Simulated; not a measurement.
RbGdS₂ (R-3m): majority and minority states

```xyz
4
Lattice="2.0550 1.1865 7.6333 -2.0550 1.1865 7.6333 0.0000 -2.3729 7.6333" Properties=species:S:1:pos:R:3 pbc="T T T"
Rb    0.0000    0.0000    0.0000
Gd    0.0000    0.0000   11.4500
S     0.0000    0.0000    5.3128
S     0.0000    0.0000   17.5872
```

Geometry: a measured structure from COD; nothing is relaxed.

Settings: PBE, 8×8×8 k mesh, Fermi–Dirac smearing of 0.1 eV. LAPW is all-electron LAPW. Site moments are integrated in spheres about the atoms. Start moments (μB): Gd2 6.9.

Question: Give the density of states by spin, smoothed by a Gaussian of 0.15 eV.

Answer: 
```tsv
E − E_F (eV)	majority (states/eV/cell)	minority (states/eV/cell)
-7.00	0.00	0.00
-6.75	0.00	0.00
-6.50	0.00	0.00
-6.25	0.00	0.00
-6.00	0.00	0.00
-5.75	0.00	0.00
-5.50	0.00	0.00
-5.25	0.00	0.00
-5.00	0.00	0.00
-4.75	0.00	0.00
-4.50	0.37	0.00
-4.25	8.96	0.00
-4.00	16.21	0.00
-3.75	2.56	0.05
-3.50	0.81	0.49
-3.25	1.78	1.59
-3.00	1.70	1.75
-2.75	2.32	1.70
-2.50	2.37	2.58
-2.25	3.66	3.55
-2.00	2.76	3.72
-1.75	1.85	2.73
-1.50	2.55	3.26
-1.25	2.36	2.13
-1.00	1.32	0.44
-0.75	0.37	0.01
-0.50	0.03	0.00
-0.25	0.00	0.00
0.00	0.00	0.00
0.25	0.00	0.00
0.50	0.00	0.00
0.75	0.00	0.48
1.00	0.00	8.46
1.25	0.01	15.15
1.50	0.14	3.75
1.75	0.47	0.18
2.00	0.85	0.19
2.25	1.16	0.45
2.50	1.09	0.76
2.75	0.80	1.03
3.00	0.96	1.06
3.25	1.19	0.81
3.50	1.46	0.99
3.75	1.77	1.27
4.00	2.19	1.49
4.25	2.01	1.60
4.50	1.49	1.86
```
Site moments (μB): Rb1 0.00, Gd2 6.96, S3 -0.01, S4 -0.01. Cell moment 7.00 μB.

Löwdin populations of d and f shells (filled inner shells left out):

```json
{"shell": "Gd2 5d", "up": "0.95", "down": "0.84"}
{"shell": "Gd2 4f", "up": "7.00", "down": "0.12"}
```

Further occupied bands lie below the window, the nearest with its top at -10.1 eV.

Without U a semilocal functional puts the f levels too near the Fermi level, which can change moments and the order of magnetic states; site and cell moments are spin moments. Spin–orbit coupling is left out although heavy atoms are present. With open f shells a run can end in a state that isn't the lowest. The magnetic state is the one that this cell and start allow. It needn't be the compound's measured order, which may need a larger cell or be absent.

The run behind this (4 atoms in its input) took 70 s of wall time on 2 threads of Arm Neoverse V2, with a peak memory of 1.1 GiB. Launch command: `dft run input.yaml --threads 2 --pin off --max-ram 6144MiB --backend cpu --events-out ev --progress --plain --runs-dir out`. The host was shared with other jobs. The program was a development build.
